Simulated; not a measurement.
# RuTe2 (Te2Ru-type): one cell, many starting occupations (series 2)

Aim: start the open shells of RuTe2 (Te2Ru-type) from different occupation matrices at one fixed cell, and see in which states the SCF ends. Cell and atoms stay fixed.

Computed with an electronic-structure code (DFT LDA+U (U_eff = 2 eV on Ru d), plane waves, PAW, unless a step's input says otherwise).

**1. The starting structure**

The structure is orthorhombic, space group Pnnm (No. 58). The conventional cell has a = 5.292 Å, b = 6.404 Å, c = 4.012 Å, α = 90.00°, β = 90.00°, γ = 90.00°. Around Te (site symmetry m) lie 3 Ru at 2.62 to 2.64 Å and 1 Te at 2.86 Å. Around Ru (site symmetry 2/m) lie 6 Te at 2.62 to 2.64 Å.

As a file:

```xyz
6
Lattice="5.2915 0.0000 0.0000 0.0000 6.4043 0.0000 0.0000 0.0000 4.0118" Properties=species:S:1:pos:R:3 pbc="T T T"
Te    1.1541    2.3542    0.0000
Te    4.1374    4.0501    0.0000
Te    3.7998    0.8479    2.0059
Te    1.4917    5.5564    2.0059
Ru    0.0000    0.0000    0.0000
Ru    2.6458    3.2022    2.0059
```

Magnetic order typed: ferromagnetic.

The runs: random orbitals: single harmonics, second filling; random orbitals: fully mixed, first filling; random orbitals: single harmonics, first filling; random orbitals: fully mixed, one electron fewer; random orbitals: drawn by pairs, first filling.

An earlier series on this cell reached its lowest free state from «random orbitals: drawn by pairs, first filling», perhaps among other starts (it ended without moments).

**2. Random orbitals: single harmonics, second filling**

input.yaml reads:

```yaml
crystal:
  lattice:
    - [5.29150005, 0.0, 0.0]
    - [0.0, 6.40430006, 0.0]
    - [0.0, 0.0, 4.01180004]
  atoms:
    - { symbol: Te, position: [0.2181, 0.3676, 0.0] }
    - { symbol: Te, position: [0.7819, 0.6324, 0.0] }
    - { symbol: Te, position: [0.7181, 0.1324, 0.5] }
    - { symbol: Te, position: [0.2819, 0.8676, 0.5] }
    - { symbol: Ru, position: [0.0, 0.0, 0.0], spin: 0.3 }
    - { symbol: Ru, position: [0.5, 0.5, 0.5], spin: 2.0 }
basis:
  ecutwfc: 420
  ecutrho_ratio: 4
kpoints:
  mp_grid: { grid: [4, 3, 5] }
hamiltonian:
  xc: lda
  hubbard:
    sites:
      - { site: 4, l: d, u_eff: 2.0, starting_ns: [{ spin: up, occupation_matrix: s4up }, { spin: down, occupation_matrix: s4down }] }
      - { site: 5, l: d, u_eff: 2.0, starting_ns: [{ spin: up, occupation_matrix: s5up }, { spin: down, occupation_matrix: s5down }] }
    occupation_matrices:
      s4up:
        matrix:
          - [0.02, 0.0, 0.0, 0.0, 0.0]
          - [0.0, 0.97, 0.0, 0.0, 0.0]
          - [0.0, 0.0, 0.02, 0.0, 0.0]
          - [0.0, 0.0, 0.0, 0.02, 0.0]
          - [0.0, 0.0, 0.0, 0.0, 0.97]
      s4down:
        matrix:
          - [0.97, 0.0, 0.0, 0.0, 0.0]
          - [0.0, 0.02, 0.0, 0.0, 0.0]
          - [0.0, 0.0, 0.02, 0.0, 0.0]
          - [0.0, 0.0, 0.0, 0.97, 0.0]
          - [0.0, 0.0, 0.0, 0.0, 0.02]
      s5up:
        matrix:
          - [0.02, 0.0, 0.0, 0.0, 0.0]
          - [0.0, 0.97, 0.0, 0.0, 0.0]
          - [0.0, 0.0, 0.97, 0.0, 0.0]
          - [0.0, 0.0, 0.0, 0.97, 0.0]
          - [0.0, 0.0, 0.0, 0.0, 0.02]
      s5down:
        matrix:
          - [0.02, 0.0, 0.0, 0.0, 0.0]
          - [0.0, 0.02, 0.0, 0.0, 0.0]
          - [0.0, 0.0, 0.97, 0.0, 0.0]
          - [0.0, 0.0, 0.0, 0.02, 0.0]
          - [0.0, 0.0, 0.0, 0.0, 0.02]
    ns_hold: { iters: 12 }
scf:
  occupations: { method: gaussian, width: 0.05 }
  lower_state_search: "off"
  max_iter: 150
output:
  forces: true
  stress: true
  eigenvalues: true
  populations: true
  hubbard: { sites: [{ site: 4, l: d }, { site: 5, l: d }] }
magnetization:
  spin_polarized: true
```

The typed matrices put 0.97 on the chosen orbitals and 0.02 on the others, and are held for 12 cycles.

Launch:

```console
dft run input.yaml --threads 4 --pin off --max-ram 6144MiB --backend cpu --events-out ev --progress --plain --runs-dir out
```

Standard output, cut to the lines that bear on the results:

```text
Warning: RAYON_NUM_THREADS=4 ignored (pool sized by the plan → 4); use --threads N
Te: projections on atomic orbitals take those of the free atom [Kr] 4d10 5s2 5p4, of charge +0.00 (hamiltonian.pseudopotentials.projection_atoms); the dataset's partial waves leave at most 7.8e-6 of an orbital's norm unspanned inside its sphere
Ru: projections on atomic orbitals take those of the free atom [Ar 3d10] 4s2 4p6 4d7 5s1, of charge +0.00 (hamiltonian.pseudopotentials.projection_atoms); the dataset's partial waves leave at most 8.1e-6 of an orbital's norm unspanned inside its sphere
[...]
Pseudopotentials: kind: paw
Pseudopotential: Te, paw, valence charge 16, recommended cutoff 420 eV (normal), Te.paw
Pseudopotential: Ru, paw, valence charge 16, recommended cutoff 420 eV (normal), Ru.paw
Functional definition: SPW92
[...]
Crystal: 6 atoms, lattice volume = 135.953 Å³
Basis set: ecut = 420 eV, 2665 PW (Γ)
Bands: 59, of which v1, the nominal top of the filled ones, is band 48 counted from 1 (47 counted from 0)
Symmetry: 4 space group operations
Space group: P2/m (ITA 10), of the structure as read, at distance tolerance 5.1e-5 Å
Magnetic group: BNS 10.42 (UNI 49), of the structure as read, at distance tolerance 5.1e-5 Å
k-points: 21 of 60
[...]
Starting moments: Σ|m| = 2.3 μB on 2 of 6 sites
[...]
SCF iter   1: F=—  HF=-38818.021288 eV  |F-HF|=—  |Δ(HF+E_count)|=         —  Δρ=4.57e-2 (↑4.57e-2 ↓3.11e-2)  dr2=2.58e0  dr2_m=1.02e0  M=0.496 μB ∫|m|=1.570 μB  β_m=0.30  ethr=2.67e-3  ⟨swp⟩=1.3  Hψ=12282  notcnv=0
[...]
spin=Collinear: Kerker preconditioning applied to the charge; magnetization (m = ρ↑ − ρ↓) channel mixes plain (no charge-response kernel on spin).
[...]
WARN: the starting moments were not kept: the SCF closed with an absolute magnetisation of 6.0e-6 μB, where they sum to 2.3 μB in size (2 sites). That is at most 0.1 of that sum. Measured as dr2_m measures the in/out step, that magnetisation stands 5.9e-12 eV from none, at or under the [...]
WARN: hamiltonian.hubbard: on 4 of 4 specified blocks the occupation matrix of this SCF's result fails the test of the specified filling. At site 4 ↑ (sites count from 0 in the list of atoms of the cell that this SCF solves) the least filled combination of the orbitals specified full has [...]
       -0.000004      -3.555931      -0.000000
        0.000000      -0.000000      -3.076254
  P = ⅓ Tr σ = -3.3883 GPa (-33.883 kbar)
--- Band table (eV; the first three rows and the last of 42) ---
[...]
Occupation matrices written to <dir>
--- Löwdin populations: 6 sites ---
  site symbol       q [e]    m [muB]
     0     Te     15.7445    -0.0000
     1     Te     15.7445    -0.0000
     2     Te     15.7445     0.0000
     3     Te     15.7445     0.0000
     4     Ru     16.2822    -0.0000
     5     Ru     16.2822     0.0000
  spilling = 0.004767 (of n_electrons = 96.000000)
--- Occupation matrices: 2 shells (run DFT+U table (all-electron-ortho-atomic); ε = 4.05e-4) ---
  Ru4 d_4D: site group C2h (2/m)
  Ru4 d_4D up     Tr n = 3.8323  λ = 0.540 0.586 0.879 0.885 0.943  [xz 0.78 Bg(1.00) | xy 0.52 Ag(1.00) | x2-y2 0.73 Ag(1.00) | yz 0.78 Bg(1.00) | z2 0.75 Ag(1.00)]
  Ru4 d_4D dn     Tr n = 3.8323  λ = 0.540 0.586 0.879 0.885 0.943  [xz 0.78 Bg(1.00) | xy 0.52 Ag(1.00) | x2-y2 0.73 Ag(1.00) | yz 0.78 Bg(1.00) | z2 0.75 Ag(1.00)]
  specified occupation → Ru4 d_4D up: matrix, ‖Δ‖_F = 1.4952, Tr Δ = -1.8323, displaced = 1.5457, d_λ = 1.1563; orbital distance = 1.7736
  specified occupation → Ru4 d_4D dn: matrix, ‖Δ‖_F = 1.2793, Tr Δ = -1.8323, displaced = 1.2142, d_λ = 1.1563; orbital distance = 1.5534
  Ru5 d_4D: site group C2h (2/m)
  Ru5 d_4D up     Tr n = 3.8323  λ = 0.540 0.586 0.879 0.885 0.943  [xz 0.78 Bg(1.00) | xy 0.52 Ag(1.00) | x2-y2 0.73 Ag(1.00) | yz 0.78 Bg(1.00) | z2 0.75 Ag(1.00)]
  Ru5 d_4D dn     Tr n = 3.8323  λ = 0.540 0.586 0.879 0.885 0.943  [xz 0.78 Bg(1.00) | xy 0.52 Ag(1.00) | x2-y2 0.73 Ag(1.00) | yz 0.78 Bg(1.00) | z2 0.75 Ag(1.00)]
  specified occupation → Ru5 d_4D up: matrix, ‖Δ‖_F = 1.2231, Tr Δ = -0.8823, displaced = 1.1321, d_λ = 0.7790; orbital distance = 1.5693
  specified occupation → Ru5 d_4D dn: matrix, ‖Δ‖_F = 1.5271, Tr Δ = -2.7823, displaced = 1.5787, d_λ = 1.4413; orbital distance = 1.4142
  Tr n, λ and their labels are of the run-group-symmetrised matrices; stabiliser: 16 of 16 elements of G0×{1,Θ} (closed), max defect 2.0e-6 at τ = 8.6e-5
```

It took 17 s on 4 threads of Arm Neoverse V2, shared host; peak memory 0.7 GiB.

Result: a gap on the mesh of 0.70 eV, pressure -3.4 GPa, no moment over 0.05 μB in any sphere, largest force component 0.10 eV/Å, 4 symmetry operations imposed. The program reports that the typed filling wasn't kept.

The shells' filling, with natural orbitals sorted by occupation:

| shell | channel | electrons | over 0.8 | 0.2 to 0.8 | under 0.2 |
| --- | --- | --- | --- | --- | --- |
| Ru 4d (atom 5) | up | 3.83 | 3 | 2 | 0 |
| Ru 4d (atom 5) | down | 3.83 | 3 | 2 | 0 |

**3. Random orbitals: fully mixed, first filling**

input.yaml reads:

```yaml
crystal:
  lattice:
    - [5.29150005, 0.0, 0.0]
    - [0.0, 6.40430006, 0.0]
    - [0.0, 0.0, 4.01180004]
  atoms:
    - { symbol: Te, position: [0.2181, 0.3676, 0.0] }
    - { symbol: Te, position: [0.7819, 0.6324, 0.0] }
    - { symbol: Te, position: [0.7181, 0.1324, 0.5] }
    - { symbol: Te, position: [0.2819, 0.8676, 0.5] }
    - { symbol: Ru, position: [0.0, 0.0, 0.0], spin: 4.0 }
    - { symbol: Ru, position: [0.5, 0.5, 0.5], spin: 4.0 }
basis:
  ecutwfc: 420
  ecutrho_ratio: 4
kpoints:
  mp_grid: { grid: [4, 3, 5] }
hamiltonian:
  xc: lda
  hubbard:
    sites:
      - { site: 4, l: d, u_eff: 2.0, starting_ns: [{ spin: up, occupation_matrix: s4up }, { spin: down, occupation_matrix: s4down }] }
      - { site: 5, l: d, u_eff: 2.0, starting_ns: [{ spin: up, occupation_matrix: s5up }, { spin: down, occupation_matrix: s5down }] }
    occupation_matrices:
      s4up:
        matrix:
          - [0.88482, 0.08518, 0.16467, -0.15616, 0.12209]
          - [0.08518, 0.88482, -0.16467, 0.15616, -0.12209]
          - [0.16467, -0.16467, 0.65163, 0.3019, -0.23603]
          - [-0.15616, 0.15616, 0.3019, 0.68371, 0.22382]
          - [0.12209, -0.12209, -0.23603, 0.22382, 0.79501]
      s4down:
        matrix:
          - [0.02, 0.0, 0.0, 0.0, 0.0]
          - [0.0, 0.02, 0.0, 0.0, 0.0]
          - [0.0, 0.0, 0.02, 0.0, 0.0]
          - [0.0, 0.0, 0.0, 0.02, 0.0]
          - [0.0, 0.0, 0.0, 0.0, 0.02]
      s5up:
        matrix:
          - [0.88482, 0.08518, 0.16467, -0.15616, 0.12209]
          - [0.08518, 0.88482, -0.16467, 0.15616, -0.12209]
          - [0.16467, -0.16467, 0.65163, 0.3019, -0.23603]
          - [-0.15616, 0.15616, 0.3019, 0.68371, 0.22382]
          - [0.12209, -0.12209, -0.23603, 0.22382, 0.79501]
      s5down:
        matrix:
          - [0.02, 0.0, 0.0, 0.0, 0.0]
          - [0.0, 0.02, 0.0, 0.0, 0.0]
          - [0.0, 0.0, 0.02, 0.0, 0.0]
          - [0.0, 0.0, 0.0, 0.02, 0.0]
          - [0.0, 0.0, 0.0, 0.0, 0.02]
    ns_hold: { iters: 5 }
scf:
  occupations: { method: gaussian, width: 0.05 }
  lower_state_search: "off"
  max_iter: 150
output:
  forces: true
  stress: true
  eigenvalues: true
  populations: true
  hubbard: { sites: [{ site: 4, l: d }, { site: 5, l: d }] }
magnetization:
  spin_polarized: true
```

The typed matrices are held for 5 cycles.

Launch:

```console
dft run input.yaml --threads 4 --pin off --max-ram 6144MiB --backend cpu --events-out ev --progress --plain --runs-dir out
```

Standard output, cut to the lines that bear on the results:

```text
Warning: crystal.symmetry: narrowed to the stabiliser of the occupation matrices — unitary ops 8 → 2; lowered by the specified shells (site 4, l: d), (site 5, l: d); largest admitted image defect 4.4e-16, smallest excluded 4.7e-1 — at a splitting's scale: the group the occupation [...]
Warning: RAYON_NUM_THREADS=4 ignored (pool sized by the plan → 4); use --threads N
Te: projections on atomic orbitals take those of the free atom [Kr] 4d10 5s2 5p4, of charge +0.00 (hamiltonian.pseudopotentials.projection_atoms); the dataset's partial waves leave at most 7.8e-6 of an orbital's norm unspanned inside its sphere
Ru: projections on atomic orbitals take those of the free atom [Ar 3d10] 4s2 4p6 4d7 5s1, of charge +0.00 (hamiltonian.pseudopotentials.projection_atoms); the dataset's partial waves leave at most 8.1e-6 of an orbital's norm unspanned inside its sphere
[...]
Pseudopotentials: kind: paw
Pseudopotential: Te, paw, valence charge 16, recommended cutoff 420 eV (normal), Te.paw
Pseudopotential: Ru, paw, valence charge 16, recommended cutoff 420 eV (normal), Ru.paw
Functional definition: SPW92
[...]
Crystal: 6 atoms, lattice volume = 135.953 Å³
Basis set: ecut = 420 eV, 2665 PW (Γ)
Bands: 63, of which v1, the nominal top of the filled ones, is band 48 counted from 1 (47 counted from 0)
[...]
WARN: the starting moments were not kept: the SCF closed with an absolute magnetisation of 5.7e-6 μB, where they sum to 8 μB in size (2 sites). That is at most 0.1 of that sum. Measured as dr2_m measures the in/out step, that magnetisation stands 3.0e-12 eV from none, at or under the [...]
WARN: hamiltonian.hubbard: on 4 of 4 specified blocks the occupation matrix of this SCF's result fails the test of the specified filling. At site 4 ↑ (sites count from 0 in the list of atoms of the cell that this SCF solves) the least filled combination of the orbitals specified full has [...]
     5     Ru     16.2822     0.0000
  spilling = 0.004767 (of n_electrons = 96.000000)
--- Occupation matrices: 2 shells (run DFT+U table (all-electron-ortho-atomic); ε = 4.80e-4) ---
  Ru4 d_4D: site group C2h (2/m)
  Ru4 d_4D up     Tr n = 3.8323  λ = 0.540 0.586 0.879 0.885 0.943  [xz 0.78 Bg(1.00) | xy 0.52 Ag(1.00) | x2-y2 0.73 Ag(1.00) | yz 0.78 Bg(1.00) | z2 0.75 Ag(1.00)]
  Ru4 d_4D dn     Tr n = 3.8323  λ = 0.540 0.586 0.879 0.885 0.943  [xz 0.78 Bg(1.00) | xy 0.52 Ag(1.00) | x2-y2 0.73 Ag(1.00) | yz 0.78 Bg(1.00) | z2 0.75 Ag(1.00)]
  specified occupation → Ru4 d_4D up: matrix, ‖Δ‖_F = 0.8902, Tr Δ = +0.0676, displaced = 0.7655, d_λ = 0.6587; orbital distance = 1.4142
  specified occupation → Ru4 d_4D dn: matrix, ‖Δ‖_F = 1.7111, Tr Δ = -3.7323, displaced = 1.8662, d_λ = 1.7111; orbital distance = 0.0000
  Ru5 d_4D: site group C2h (2/m)
  Ru5 d_4D up     Tr n = 3.8324  λ = 0.540 0.586 0.879 0.885 0.943  [xz 0.78 Bg(1.00) | xy 0.52 Ag(1.00) | x2-y2 0.73 Ag(1.00) | yz 0.78 Bg(1.00) | z2 0.75 Ag(1.00)]
  Ru5 d_4D dn     Tr n = 3.8323  λ = 0.540 0.586 0.879 0.885 0.943  [xz 0.78 Bg(1.00) | xy 0.52 Ag(1.00) | x2-y2 0.73 Ag(1.00) | yz 0.78 Bg(1.00) | z2 0.75 Ag(1.00)]
  specified occupation → Ru5 d_4D up: matrix, ‖Δ‖_F = 0.9504, Tr Δ = +0.0676, displaced = 0.8241, d_λ = 0.6587; orbital distance = 1.1937
  specified occupation → Ru5 d_4D dn: matrix, ‖Δ‖_F = 1.7111, Tr Δ = -3.7323, displaced = 1.8662, d_λ = 1.7111; orbital distance = 0.0000
  Tr n, λ and their labels are of the run-group-symmetrised matrices; stabiliser: 16 of 16 elements of G0×{1,Θ} (closed), max defect 2.8e-6 at τ = 1.0e-4
```

It took 20 s on 4 threads of Arm Neoverse V2, shared host; peak memory 0.8 GiB.

It ends with a gap on the mesh of 0.70 eV, pressure -3.4 GPa, no moment over 0.05 μB in any sphere, largest force component 0.10 eV/Å, 2 symmetry operations imposed. The program reports that the typed filling wasn't kept.

How the shells are filled (orbitals counted by the eigenvalues of the occupation matrices):

| shell | channel | electrons | over 0.8 | 0.2 to 0.8 | under 0.2 |
| --- | --- | --- | --- | --- | --- |
| Ru 4d (atom 5) | up | 3.83 | 3 | 2 | 0 |
| Ru 4d (atom 5) | down | 3.83 | 3 | 2 | 0 |

**4. Random orbitals: single harmonics, first filling**

input.yaml, as its differences from that of step 3:

```diff
@@ -26,7 +26,7 @@
         matrix:
-          - [0.88482, 0.08518, 0.16467, -0.15616, 0.12209]
-          - [0.08518, 0.88482, -0.16467, 0.15616, -0.12209]
-          - [0.16467, -0.16467, 0.65163, 0.3019, -0.23603]
-          - [-0.15616, 0.15616, 0.3019, 0.68371, 0.22382]
-          - [0.12209, -0.12209, -0.23603, 0.22382, 0.79501]
+          - [0.97, 0.0, 0.0, 0.0, 0.0]
+          - [0.0, 0.97, 0.0, 0.0, 0.0]
+          - [0.0, 0.0, 0.02, 0.0, 0.0]
+          - [0.0, 0.0, 0.0, 0.97, 0.0]
+          - [0.0, 0.0, 0.0, 0.0, 0.97]
       s4down:
@@ -40,7 +40,7 @@
         matrix:
-          - [0.88482, 0.08518, 0.16467, -0.15616, 0.12209]
-          - [0.08518, 0.88482, -0.16467, 0.15616, -0.12209]
-          - [0.16467, -0.16467, 0.65163, 0.3019, -0.23603]
-          - [-0.15616, 0.15616, 0.3019, 0.68371, 0.22382]
-          - [0.12209, -0.12209, -0.23603, 0.22382, 0.79501]
+          - [0.97, 0.0, 0.0, 0.0, 0.0]
+          - [0.0, 0.97, 0.0, 0.0, 0.0]
+          - [0.0, 0.0, 0.02, 0.0, 0.0]
+          - [0.0, 0.0, 0.0, 0.97, 0.0]
+          - [0.0, 0.0, 0.0, 0.0, 0.97]
       s5down:
@@ -52,3 +52,3 @@
           - [0.0, 0.0, 0.0, 0.0, 0.02]
-    ns_hold: { iters: 5 }
+    ns_hold: { iters: 12 }
 scf:
```

The typed matrices put 0.97 on the chosen orbitals and 0.02 on the others, and are held for 12 cycles.

Launch:

```console
dft run input.yaml --threads 4 --pin off --max-ram 6144MiB --backend cpu --events-out ev --progress --plain --runs-dir out
```

Standard output, cut to the lines that bear on the results:

```text
Warning: RAYON_NUM_THREADS=4 ignored (pool sized by the plan → 4); use --threads N
Te: projections on atomic orbitals take those of the free atom [Kr] 4d10 5s2 5p4, of charge +0.00 (hamiltonian.pseudopotentials.projection_atoms); the dataset's partial waves leave at most 7.8e-6 of an orbital's norm unspanned inside its sphere
Ru: projections on atomic orbitals take those of the free atom [Ar 3d10] 4s2 4p6 4d7 5s1, of charge +0.00 (hamiltonian.pseudopotentials.projection_atoms); the dataset's partial waves leave at most 8.1e-6 of an orbital's norm unspanned inside its sphere
[...]
Pseudopotentials: kind: paw
Pseudopotential: Te, paw, valence charge 16, recommended cutoff 420 eV (normal), Te.paw
Pseudopotential: Ru, paw, valence charge 16, recommended cutoff 420 eV (normal), Ru.paw
Functional definition: SPW92
[...]
Crystal: 6 atoms, lattice volume = 135.953 Å³
Basis set: ecut = 420 eV, 2665 PW (Γ)
Bands: 63, of which v1, the nominal top of the filled ones, is band 48 counted from 1 (47 counted from 0)
Symmetry: 8 space group operations
Space group: Pnnm (ITA 58), of the structure as read, at distance tolerance 5.1e-5 Å
[...]
WARN: the starting moments were not kept: the SCF closed with an absolute magnetisation of 8.1e-6 μB, where they sum to 8 μB in size (2 sites). That is at most 0.1 of that sum. Measured as dr2_m measures the in/out step, that magnetisation stands 1.1e-11 eV from none, at or under the [...]
WARN: hamiltonian.hubbard: on 4 of 4 specified blocks the occupation matrix of this SCF's result fails the test of the specified filling. At site 4 ↑ (sites count from 0 in the list of atoms of the cell that this SCF solves) the least filled combination of the orbitals specified full has [...]
  Ru4 d_4D: site group C2h (2/m)
  Ru4 d_4D up     Tr n = 3.8324  λ = 0.540 0.586 0.879 0.885 0.943  [xz 0.78 Bg(1.00) | xy 0.52 Ag(1.00) | x2-y2 0.73 Ag(1.00) | yz 0.78 Bg(1.00) | z2 0.75 Ag(1.00)]
  Ru4 d_4D dn     Tr n = 3.8324  λ = 0.540 0.586 0.879 0.885 0.943  [xz 0.78 Bg(1.00) | xy 0.52 Ag(1.00) | x2-y2 0.73 Ag(1.00) | yz 0.78 Bg(1.00) | z2 0.75 Ag(1.00)]
  specified occupation → Ru4 d_4D up: matrix, ‖Δ‖_F = 0.9719, Tr Δ = +0.0676, displaced = 0.8400, d_λ = 0.6587; orbital distance = 1.2485
  specified occupation → Ru4 d_4D dn: matrix, ‖Δ‖_F = 1.7111, Tr Δ = -3.7324, displaced = 1.8662, d_λ = 1.7111; orbital distance = 0.0000
  Ru5 d_4D: site group C2h (2/m)
  Ru5 d_4D up     Tr n = 3.8324  λ = 0.540 0.586 0.879 0.885 0.943  [xz 0.78 Bg(1.00) | xy 0.52 Ag(1.00) | x2-y2 0.73 Ag(1.00) | yz 0.78 Bg(1.00) | z2 0.75 Ag(1.00)]
  Ru5 d_4D dn     Tr n = 3.8324  λ = 0.540 0.586 0.879 0.885 0.943  [xz 0.78 Bg(1.00) | xy 0.52 Ag(1.00) | x2-y2 0.73 Ag(1.00) | yz 0.78 Bg(1.00) | z2 0.75 Ag(1.00)]
  specified occupation → Ru5 d_4D up: matrix, ‖Δ‖_F = 0.9719, Tr Δ = +0.0676, displaced = 0.8400, d_λ = 0.6587; orbital distance = 1.2485
  specified occupation → Ru5 d_4D dn: matrix, ‖Δ‖_F = 1.7111, Tr Δ = -3.7324, displaced = 1.8662, d_λ = 1.7111; orbital distance = 0.0000
  Tr n, λ and their labels are of the run-group-symmetrised matrices; stabiliser: 16 of 16 elements of G0×{1,Θ} (closed), max defect 3.5e-6 at τ = 1.8e-4
```

It took 13 s on 4 threads of Arm Neoverse V2, shared host; peak memory 0.67 GiB.

Result: a gap on the mesh of 0.70 eV, pressure -3.4 GPa, no moment over 0.05 μB in any sphere, largest force component 0.10 eV/Å, 8 symmetry operations imposed. The program reports that the typed filling wasn't kept.

The shells' filling, with natural orbitals sorted by occupation:

| shell | channel | electrons | over 0.8 | 0.2 to 0.8 | under 0.2 |
| --- | --- | --- | --- | --- | --- |
| Ru 4d (atom 5) | up | 3.83 | 3 | 2 | 0 |
| Ru 4d (atom 5) | down | 3.83 | 3 | 2 | 0 |

(Part 1 of 2 ends here.)
